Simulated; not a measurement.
A plane-wave DFT run (scalar-relativistic PAW potentials unless the input names others): input and command.

```yaml
crystal:
  lattice:
    - [2.7982409375, -1.6172325617, 0.1258617805]
    - [2.7982409375, 1.6172325617, 0.1258617805]
    - [-0.2171312957, 0.0, 4.7611623643]
  atoms:
    - { symbol: Fe, position: [0.0717765585, 0.9282234415, 0.0], spin: 3.77 }
    - { symbol: H, position: [0.4048995613, 0.2613868178, 0.5732380927] }
    - { symbol: H, position: [0.7386131822, 0.5951004387, 0.4267619073] }
    - { symbol: O, position: [0.4049863662, 0.2614606681, 0.7771652657] }
    - { symbol: O, position: [0.7385393319, 0.5950136338, 0.2228347343] }
kpoints:
  mp_grid: { grid: [12, 12, 8] }
hamiltonian:
  xc: pbesol
scf:
  occupations: { method: tetrahedron_uncorrected }
output:
  forces: true
  eigenvalues: true
  stress: true
magnetization:
  spin_polarized: true
```

```bash
dft run input.yaml --threads 1 --pin off --max-ram 2560MiB --backend cpu --events-out ev --progress --plain --runs-dir out
```

Abridged log:
```
Pseudopotentials: kind: paw
Pseudopotential: Fe, paw, valence charge 16, recommended cutoff 420 eV (normal)
Pseudopotential: H, paw, valence charge 1, recommended cutoff 420 eV (normal)
Pseudopotential: O, paw, valence charge 6, recommended cutoff 420 eV (normal)
Functional definition: PBEsol
Crystal: 5 atoms, lattice volume = 43.181 Å³
Basis set: ecut = 420 eV, 867 PW (Γ), exchange–correlation on 48×48×64 points (8 copies of the dense FFT grid, shifted against one another)
Bands: 22, of which v1, the nominal top of the filled ones, is band 15 counted from 1 (14 counted from 0)
Symmetry: 2 space group operations
Space group: C2 (ITA 5), of the structure as read, at distance tolerance 3.5e-5 Å
Magnetic group: BNS 5.13 (UNI 20), of the structure as read, at distance tolerance 3.5e-5 Å
k-points: 320 of 1152 (time reversal used)
Initial density: superposition of atomic densities (chi_scale 0.1, normalization cell, long waves kept (reshape's long-wave potential 0.14 eV rms))
Starting moments: Σ|m| = 3.77 μB on 1 of 5 sites
Initial wavefunctions: pseudopotential atomic-orbital guess
Functional: x = pbesol(κ = 0.804, μ = 0.12345679), c = pbesol(β = 0.046)
SCF iter   1: F=—  HF=-5609.048980 eV  |F-HF|=—  |Δ(HF+E_count)|=         —  Δρ=3.93e-1 (↑1.09e-1 ↓3.93e-1) dr2=1.04e2  dr2_m=1.03e1  M=0.905 μB ∫|m|=0.942 μB  β_m=0.30  ethr=3.10e-3  ⟨swp⟩=5.0  Hψ=58779  notcnv=0
SCF iter   2: F=—  HF=-5603.201261 eV  |F-HF|=—  |Δ(HF+E_count)|=    5.85e0  Δρ=1.22e-1 (↑7.74e-2 ↓1.22e-1) dr2=8.75e0  dr2_m=1.30e0  M=4.010 μB ∫|m|=4.010 μB  β_m=1.00  ethr=3.10e-3  ⟨swp⟩=4.0  Hψ=38821  notcnv=0  defer=1213
SCF iter   3: F=—  HF=-5600.838752 eV  |F-HF|=—  |Δ(HF+E_count)|=    2.36e0  Δρ=4.55e-2 (↑4.03e-2 ↓4.55e-2) dr2=1.79e0  dr2_m=2.62e-2  M=4.018 μB ∫|m|=4.018 μB  β_m=1.00  ethr=3.10e-3  ⟨swp⟩=3.1  Hψ=32288  notcnv=0  defer=1509
SCF iter   4: F=—  HF=-5600.820921 eV  |F-HF|=—  |Δ(HF+E_count)|=   1.78e-2  Δρ=2.29e-2 (↑1.67e-2 ↓2.29e-2) dr2=2.68e-1  dr2_m=1.81e-2  M=4.000 μB ∫|m|=4.003 μB  β_m=0.30  ethr=3.10e-3  ⟨swp⟩=2.9  Hψ=30478  notcnv=0  defer=1640
Mixer restart at iter 4: flushing history
spin-set hold released at iteration 4 (site moments contracting): the magnetisation degrees of freedom join the quasi-Newton model from the next iteration; the mixer history was flushed
SCF iter   5: F=—  HF=-5600.993175 eV  |F-HF|=—  |Δ(HF+E_count)|=   1.72e-1  Δρ=1.51e-2 (↑1.01e-2 ↓1.51e-2) dr2=7.10e-2  dr2_m=1.41e-2  M=4.000 μB ∫|m|=4.003 μB  β_m=0.48  ethr=8.93e-4  ⟨swp⟩=2.0  Hψ=20956  notcnv=0  defer=1678
SCF iter   6: F=—  HF=-5601.218037 eV  |F-HF|=—  |Δ(HF+E_count)|=   2.25e-1  Δρ=1.42e-2 (↑9.68e-3 ↓1.42e-2) dr2=1.95e-1  dr2_m=3.36e-3  M=4.008 μB ∫|m|=4.015 μB  β_m=0.42  ethr=2.37e-4  ⟨swp⟩=3.0  Hψ=29333  notcnv=0  defer=1705
SCF iter   7: F=—  HF=-5601.214189 eV  |F-HF|=—  |Δ(HF+E_count)|=   3.85e-3  Δρ=3.38e-3 (↑1.31e-3 ↓3.38e-3) dr2=1.18e-3  dr2_m=1.71e-3  M=4.000 μB ∫|m|=4.010 μB  β_m=0.60  ethr=2.37e-4  ⟨swp⟩=2.9  Hψ=29058  notcnv=0  defer=1666
SCF iter   8: F=—  HF=-5601.215629 eV  |F-HF|=—  |Δ(HF+E_count)|=   1.44e-3  Δρ=2.45e-3 (↑6.01e-4 ↓2.45e-3) dr2=4.84e-4  dr2_m=7.42e-4  M=4.000 μB ∫|m|=4.012 μB  β_m=0.80  ethr=3.94e-6  ⟨swp⟩=2.7  Hψ=27533  notcnv=0  defer=1660
SCF iter   9: F=—  HF=-5601.216687 eV  |F-HF|=—  |Δ(HF+E_count)|=   1.06e-3  Δρ=1.91e-3 (↑3.68e-4 ↓1.91e-3) dr2=5.15e-4  dr2_m=3.66e-4  M=4.000 μB ∫|m|=4.013 μB  β_m=0.90  ethr=1.61e-6  ⟨swp⟩=2.5  Hψ=25007  notcnv=0  defer=1660
SCF iter  10: F=—  HF=-5601.216882 eV  |F-HF|=—  |Δ(HF+E_count)|=   1.95e-4  Δρ=4.30e-4 (↑1.46e-4 ↓4.30e-4) dr2=1.21e-4  dr2_m=1.33e-5  M=4.000 μB ∫|m|=4.013 μB  β_m=0.71  ethr=1.61e-6  ⟨swp⟩=2.6  Hψ=25571  notcnv=0  defer=1660
SCF iter  11: F=—  HF=-5601.216853 eV  |F-HF|=—  |Δ(HF+E_count)|=   2.88e-5  Δρ=2.24e-4 (↑2.24e-4 ↓1.90e-4) dr2=1.83e-5  dr2_m=7.92e-6  M=4.000 μB ∫|m|=4.013 μB  β_m=0.67  ethr=4.03e-7  ⟨swp⟩=2.9  Hψ=24134  notcnv=0  defer=1660
SCF iter  12: F=—  HF=-5601.216861 eV  |F-HF|=—  |Δ(HF+E_count)|=   8.05e-6  Δρ=5.05e-5 (↑4.55e-5 ↓5.05e-5) dr2=1.50e-6  dr2_m=7.00e-7  M=4.000 μB ∫|m|=4.013 μB  β_m=0.65  ethr=6.09e-8  ⟨swp⟩=2.7  Hψ=24533  notcnv=0  defer=1660
SCF iter  13: F=—  HF=-5601.216861 eV  |F-HF|=—  |Δ(HF+E_count)|=   2.84e-7  Δρ=4.41e-5 (↑1.91e-5 ↓4.41e-5) dr2=2.52e-7  dr2_m=2.75e-7  M=4.000 μB ∫|m|=4.013 μB  β_m=0.77  ethr=5.01e-9  ⟨swp⟩=2.4  Hψ=21419  notcnv=0  defer=1661
SCF iter  14: F=-5601.216861 eV  HF=-5601.216861 eV  |F-HF|=1.89e-9  |Δ(HF+E_count)|=   1.23e-7  Δρ=5.05e-6 (↑3.70e-6 ↓5.05e-6) dr2=6.05e-9  dr2_m=6.49e-9  M=4.000 μB ∫|m|=4.013 μB  ethr=3.33e-10  ⟨swp⟩=8.2  Hψ=63810  notcnv=0
SCF 1 converged in 14 iterations: F = -5601.216861 eV  dr2 = 6.05e-9
SCF converged after 14 iterations
Magnetization: 4.0000 μB (17.0000 up, 13.0000 down)
Absolute magnetization: 4.0129 μB (∫|ρ↑−ρ↓|, with the PAW one-centre terms)
Spin contamination: 0.0128 ħ² per cell (⟨S²⟩ above its minimum at these occupations)
Per-site moments (μB) at R_I (Å): [(3.43311643, 0.88615000), (0.00131744, 0.40092497), (0.00131744, 0.40092497), (0.06194132, 0.40092497), (0.06194132, 0.40092497)]
Free energy (F): -5601.216861 eV
Harris-Foulkes:  -5601.216861 eV  (|F-HF|=1.89e-9)
Internal energy: -5601.216861 eV  (E = F + TS)
E sigma→0 (E₀):  -5601.216861 eV
Fermi energy:    8.120074 eV
--- Forces (eV/Å), atoms counted from 1 ---
  atom   1  Fe     0.00000000     0.00022632     0.00000000
  atom   2  H      0.01093004    -0.00001005    -0.22245860
  atom   3  H     -0.01093004    -0.00001005     0.22245860
  atom   4  O     -0.01666297    -0.00010313     0.36626639
  atom   5  O      0.01666297    -0.00010313    -0.36626639
--- Stress (GPa, compression-positive) ---
       -5.897029       0.000000      -0.156391
        0.000000      -5.897995       0.000000
       -0.156393       0.000000      -2.320962
  P = ⅓ Tr σ = -4.7053 GPa (-47.053 kbar)
```

Apart from outputs, empty bands and the relaxation, which only the reference makes, the input differs from a reference run on usual settings in hamiltonian.xc: "pbe" → "pbesol"; scf.occupations.width: 0.02 → not typed; scf.occupations.method: "gaussian" → "tetrahedron_uncorrected"; basis.ecutwfc: 420 → not typed. The reference, at the same geometry, ended its own course with pressure 0.03 GPa, largest force 0.003 eV/Å, gap on the mesh 0.22 eV. This run converged in 14 SCF iterations with a total energy on another zero, pressure -4.71 GPa, largest force 0.367 eV/Å, no gap on the mesh.

Moments start parallel, and another magnetic order may lie lower. No Hubbard U is used, which oxides and halides of open 3d shells often need for their gap.

It took 71 s on 1 thread of Arm Neoverse V2, with other jobs on the host, peak memory 0.77 GiB.